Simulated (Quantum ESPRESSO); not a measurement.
A run of Quantum ESPRESSO 7.5 is set up as follows.

The input pw.in:

```
&CONTROL
  calculation = 'scf'
  prefix = 'pwscf'
  outdir = './tmp'
  pseudo_dir = './pseudo'
  tprnfor = .true.
  tstress = .true.
  disk_io = 'low'
/
&SYSTEM
  ibrav = 0
  nat = 5
  ntyp = 3
  ecutwfc = 65
  ecutrho = 780
  nbnd = 37
  occupations = 'smearing'
  smearing = 'fd'
  degauss = 0.00367493
  nspin = 2
  starting_magnetization(1) = 0.2667
  starting_magnetization(2) = 0
  starting_magnetization(3) = 0
/
&ELECTRONS
  conv_thr = 1d-09
  electron_maxstep = 120
  mixing_beta = 0.3
/
ATOMIC_SPECIES
Mn    54.9380 mn_pbe_v1.5.uspp.F.UPF
Ca    40.0780 Ca_pbe_v1.uspp.F.UPF
P     30.9738 P.pbe-n-rrkjus_psl.1.0.0.UPF
CELL_PARAMETERS bohr
   7.1706691997    0.0000000000    0.0000000000
  -3.5853345998    6.2099816891    0.0000000000
   0.0000000000    0.0000000000   12.8156388073
ATOMIC_POSITIONS bohr
Mn     3.5853346002    2.0699938962    4.9128751368
Mn    -0.0000000004    4.1399877929    7.9027636705
Ca     0.0000000000    0.0000000000    0.0000000000
P     -0.0000000004    4.1399877929    3.6139460655
P      3.5853346002    2.0699938962    9.2016927419
K_POINTS automatic
8 8 4 0 0 0
```

File bands.in:

```
&CONTROL
  calculation = 'bands'
  prefix = 'pwscf'
  outdir = './tmp'
  pseudo_dir = './pseudo'
  disk_io = 'low'
  verbosity = 'high'
/
&SYSTEM
  ibrav = 0
  nat = 5
  ntyp = 3
  ecutwfc = 65
  ecutrho = 780
  nbnd = 37
  occupations = 'smearing'
  smearing = 'fd'
  degauss = 0.00367493
  nspin = 2
  starting_magnetization(1) = 0.2667
  starting_magnetization(2) = 0
  starting_magnetization(3) = 0
/
&ELECTRONS
  conv_thr = 1d-08
  electron_maxstep = 120
  mixing_beta = 0.3
  diago_full_acc = .true.
/
ATOMIC_SPECIES
Mn    54.9380 mn_pbe_v1.5.uspp.F.UPF
Ca    40.0780 Ca_pbe_v1.uspp.F.UPF
P     30.9738 P.pbe-n-rrkjus_psl.1.0.0.UPF
CELL_PARAMETERS bohr
   7.1706691997    0.0000000000    0.0000000000
  -3.5853345998    6.2099816891    0.0000000000
   0.0000000000    0.0000000000   12.8156388073
ATOMIC_POSITIONS bohr
Mn     3.5853346002    2.0699938962    4.9128751368
Mn    -0.0000000004    4.1399877929    7.9027636705
Ca     0.0000000000    0.0000000000    0.0000000000
P     -0.0000000004    4.1399877929    3.6139460655
P      3.5853346002    2.0699938962    9.2016927419
K_POINTS crystal
60
 0.0000000000  0.0000000000  0.0000000000 1
 0.0625000000  0.0000000000  0.0000000000 1
 0.1250000000  0.0000000000  0.0000000000 1
 0.1875000000  0.0000000000  0.0000000000 1
 0.2500000000  0.0000000000  0.0000000000 1
 0.3125000000  0.0000000000  0.0000000000 1
 0.3750000000  0.0000000000  0.0000000000 1
 0.4375000000  0.0000000000  0.0000000000 1
 0.5000000000  0.0000000000  0.0000000000 1
 0.4583333333  0.0833333333  0.0000000000 1
 0.4166666667  0.1666666667  0.0000000000 1
 0.3750000000  0.2500000000  0.0000000000 1
 0.3333333333  0.3333333333  0.0000000000 1
 0.2962962963  0.2962962963  0.0000000000 1
 0.2592592593  0.2592592593  0.0000000000 1
 0.2222222222  0.2222222222  0.0000000000 1
 0.1851851852  0.1851851852  0.0000000000 1
 0.1481481481  0.1481481481  0.0000000000 1
 0.1111111111  0.1111111111  0.0000000000 1
 0.0740740741  0.0740740741  0.0000000000 1
 0.0370370370  0.0370370370  0.0000000000 1
 0.0000000000  0.0000000000  0.0000000000 1
 0.0000000000  0.0000000000  0.1250000000 1
 0.0000000000  0.0000000000  0.2500000000 1
 0.0000000000  0.0000000000  0.3750000000 1
 0.0000000000  0.0000000000  0.5000000000 1
 0.0625000000  0.0000000000  0.5000000000 1
 0.1250000000  0.0000000000  0.5000000000 1
 0.1875000000  0.0000000000  0.5000000000 1
 0.2500000000  0.0000000000  0.5000000000 1
 0.3125000000  0.0000000000  0.5000000000 1
 0.3750000000  0.0000000000  0.5000000000 1
 0.4375000000  0.0000000000  0.5000000000 1
 0.5000000000  0.0000000000  0.5000000000 1
 0.4666666667  0.0666666667  0.5000000000 1
 0.4333333333  0.1333333333  0.5000000000 1
 0.4000000000  0.2000000000  0.5000000000 1
 0.3666666667  0.2666666667  0.5000000000 1
 0.3333333333  0.3333333333  0.5000000000 1
 0.3030303030  0.3030303030  0.5000000000 1
 0.2727272727  0.2727272727  0.5000000000 1
 0.2424242424  0.2424242424  0.5000000000 1
 0.2121212121  0.2121212121  0.5000000000 1
 0.1818181818  0.1818181818  0.5000000000 1
 0.1515151515  0.1515151515  0.5000000000 1
 0.1212121212  0.1212121212  0.5000000000 1
 0.0909090909  0.0909090909  0.5000000000 1
 0.0606060606  0.0606060606  0.5000000000 1
 0.0303030303  0.0303030303  0.5000000000 1
 0.0000000000  0.0000000000  0.5000000000 1
 0.5000000000  0.0000000000  0.5000000000 1
 0.5000000000  0.0000000000  0.3750000000 1
 0.5000000000  0.0000000000  0.2500000000 1
 0.5000000000  0.0000000000  0.1250000000 1
 0.5000000000  0.0000000000  0.0000000000 1
 0.3333333333  0.3333333333  0.0000000000 1
 0.3333333333  0.3333333333  0.1250000000 1
 0.3333333333  0.3333333333  0.2500000000 1
 0.3333333333  0.3333333333  0.3750000000 1
 0.3333333333  0.3333333333  0.5000000000 1
```

Potentials or basis: SSSP 1.3 efficiency PBE.

Launch:

```console
$ OMP_NUM_THREADS=1 mpirun -n 2 pw.x -nk 2 -in pw.in > pw.out
$ OMP_NUM_THREADS=1 mpirun -n 2 pw.x -nk 2 -in bands.in > bands.out
```

**Question.** Estimate the pressure.

**Answer.** -0.2 GPa.

**Question.** What does it give for the site moments?

**Answer.** Mn +1.90; Ca -0.00; P -0.08 μB.

**Question.** Estimate the band gap on the k mesh.

**Answer.** None (metal or under the smearing width).

**Question.** What does it give for the largest force?

**Answer.** 0.031 eV/Å.

Levels at the corners of the path, in eV from the Fermi level:
Spin up:
```
point  band 24  band 25  band 26  band 27  band 28  band 29  band 30  band 31
    Γ    -0.78    -0.78     1.40     1.40     2.03     2.41     2.75     2.75
    M    -1.45    -0.94    -0.87    -0.77    -0.63     0.13     1.50     3.19
    K    -1.56    -1.48    -0.86    -0.86    -0.15    -0.15     1.41     4.45
    Γ    -0.78    -0.78     1.40     1.40     2.03     2.41     2.75     2.75
    A    -0.87    -0.87     0.51     1.53     1.53     2.15     2.15     3.71
    L    -1.55    -0.93    -0.92    -0.87    -0.44     0.98     1.90     2.33
    H    -1.59    -1.54    -0.93    -0.93     0.29     0.29     1.11     3.56
    A    -0.87    -0.87     0.51     1.53     1.53     2.15     2.15     3.71
    L    -1.55    -0.93    -0.92    -0.87    -0.44     0.98     1.90     2.33
    M    -1.45    -0.94    -0.87    -0.77    -0.63     0.13     1.50     3.19
    K    -1.56    -1.48    -0.86    -0.86    -0.15    -0.15     1.41     4.45
    H    -1.59    -1.54    -0.93    -0.93     0.29     0.29     1.11     3.56
```
Spin down:
| point | band 21 | band 22 | band 23 | band 24 | band 25 | band 26 |
| --- | --- | --- | --- | --- | --- | --- |
| Γ | -0.67 | -0.67 | 0.63 | 0.88 | 0.88 | 2.21 |
| M | -1.13 | -0.89 | -0.30 | 0.29 | 0.39 | 0.75 |
| K | -1.36 | -0.76 | -0.11 | -0.11 | 0.45 | 0.80 |
| Γ | -0.67 | -0.67 | 0.63 | 0.88 | 0.88 | 2.21 |
| A | -0.50 | -0.50 | 0.68 | 0.68 | 0.75 | 1.28 |
| L | -0.96 | -0.88 | -0.35 | -0.12 | 0.65 | 0.74 |
| H | -1.25 | -0.73 | -0.35 | -0.35 | 0.34 | 0.98 |
| A | -0.50 | -0.50 | 0.68 | 0.68 | 0.75 | 1.28 |
| L | -0.96 | -0.88 | -0.35 | -0.12 | 0.65 | 0.74 |
| M | -1.13 | -0.89 | -0.30 | 0.29 | 0.39 | 0.75 |
| K | -1.36 | -0.76 | -0.11 | -0.11 | 0.45 | 0.80 |
| H | -1.25 | -0.73 | -0.35 | -0.35 | 0.34 | 0.98 |

Caveat: only a ferromagnetic start was run, and an antiferromagnetic order may lie lower in energy.

**What was measured.**

From “First-order transitions at the Neel temperatures of trigonal SrMn2P2 and CaMn2P2 single crystals containing corrugated-honeycomb Mn sublattices”, 2021, arxiv:2105.02394, for a bulk crystal of CaMn2P2: band gap 0.088 ± 0.001 eV (from transport).

A measured gap of CaMn2P2 is 0.088 eV (from transport; “First-order transitions at the Neel temperatures of trigonal SrMn2P2 and CaMn2P2 single crystals containing corrugated-honeycomb Mn sublattices”, 2021, arxiv:2105.02394); the calculated 0.00 eV misses it by -0.09 eV. The value is that of PBE on a finite k mesh, which can miss the band edges, without temperature or zero-point motion. Semilocal functionals fall short of measured gaps as a rule. The run's magnetic order (collinear spin, ferromagnetic start) needn't be the measured crystal's. The cell is a database's relaxed one, not the measured one, which moves gaps too.

Run time: the PBE band structure behind this (5 atoms in its input) took 5.8 min of wall time on 2 MPI ranks of Arm Neoverse V2. The host was shared with other jobs, which can slow a run.
